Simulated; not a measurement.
**Hf2Si under changes of volume**

One of the cells (18.472 Å³/atom); the others are scaled copies at fixed shape and fractional positions:

```
Hf Si
1.0
    -3.27535    3.27535    2.58282
     3.27535   -3.27535    2.58282
     3.27535    3.27535   -2.58282
Hf Si
4 2
Cartesian
  4.3004 1.0251 0.0000
  2.2503 1.0251 2.5828
  -1.0251 2.2503 2.5828
  1.0251 2.2503 0.0000
  0.0000 0.0000 3.8742
  0.0000 0.0000 1.2914
```

The cell comes from a database or a generator and needn't be the stable form of this composition.

```yaml
Program: an electronic-structure code
Functional: PBE
Potentials_or_basis: built-in PAW
Cutoff: "420 eV (not typed: the program's choice for these potentials)"
k_mesh: 7 × 7 × 7
Occupations: fermi-dirac, width 0.05 eV
Spin: no spin polarisation
```

```csv
volume (Å³/atom),energy over the lowest point (meV/atom),pressure (GPa),largest force (eV/Å)
17.364,50.62,12.5,0.051
17.733,?,?,?
18.103,10.23,5.3,0.084
18.472,1.70,2.2,0.095
18.842,0.00,-0.6,0.103
19.211,4.51,-3.2,0.107
19.581,14.67,-5.5,0.109
```

Problem. What does the run at 17.733 Å³/atom give?

Solution. Energy over the lowest point 26.29 meV/atom; pressure 8.7 GPa; largest force 0.069 eV/Å.

Worked out: A Birch-Murnaghan fit of order 3 (a polynomial in V^(-2/3)) to the other rows has its minimum at 18.75 Å³/atom with B0 = V·E''(V) = 140 GPa and B' = 3.9 at fixed shape and positions, which overstates the stiffness. It gives 26.31 meV/atom at 17.733 Å³/atom, against the run's 26.29, and -dE/dV = 8.7 GPa, against 8.7.

Energies are extrapolated to zero smearing.

Time and hardware: 7 timed runs behind this (PBE single point; inputs of 6 atoms) needed 6 to 9.5 s of wall time each (median 7.1 s), on 2 threads of AMD EPYC 7B13 (Zen 3). Launch command: `dft run input.yaml --threads 2 --pin off --max-ram 5120MiB --backend cpu --events-out ev --progress --plain --runs-dir out`. The hosts were shared, so the times are rough. The program was a development build.
